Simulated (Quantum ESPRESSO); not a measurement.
The system is LaS.

```xyz
2
Lattice="0.0000 2.9270 2.9270 2.9270 0.0000 2.9270 2.9270 2.9270 0.0000" Properties=species:S:1:pos:R:3 pbc="T T T"
La    0.0000    0.0000    0.0000
S     2.9270    2.9270    2.9270
```

Program: Quantum ESPRESSO 7.5. Alike in all runs: no spin polarisation; cell as given; smearing fermi-dirac 0.05 eV. Hardware: 2 MPI ranks on Arm Neoverse V2, on a shared host.

Task: Order these runs on this cell by their wall time, lowest first.
A. task single point; level PBEsol; potentials or basis GBRV 1.5 PBEsol; k mesh 8 × 8 × 8; cutoff (eV) 612; SCF threshold 4e-10 Ry
B. task band structure; level LDA; potentials or basis GBRV 1.5 LDA; k mesh 8 × 8 × 8; cutoff (eV) 612; SCF threshold 4e-10 Ry; form of the LDA correlation PZ81
C. task single point; level PBE0; potentials or basis SG15 PBE 1.2; k mesh 6 × 6 × 6; cutoff (eV) 952; SCF threshold 1e-07 Ry; q mesh for exact exchange 6 × 6 × 6; cutoff for exact exchange 1904.8 eV
D. task band structure; level r2SCAN; potentials or basis SG15 PBE 1.2; k mesh 6 × 6 × 6; cutoff (eV) 952; SCF threshold 1e-08 Ry; symmetry off
E. task single point; level PBE; potentials or basis SG15 PBE 1.2; k mesh 6 × 6 × 6; cutoff (eV) 952; SCF threshold 4e-10 Ry

Result: E (9 s), A (23 s), B (66 s), D (440 s), C (1600 s).
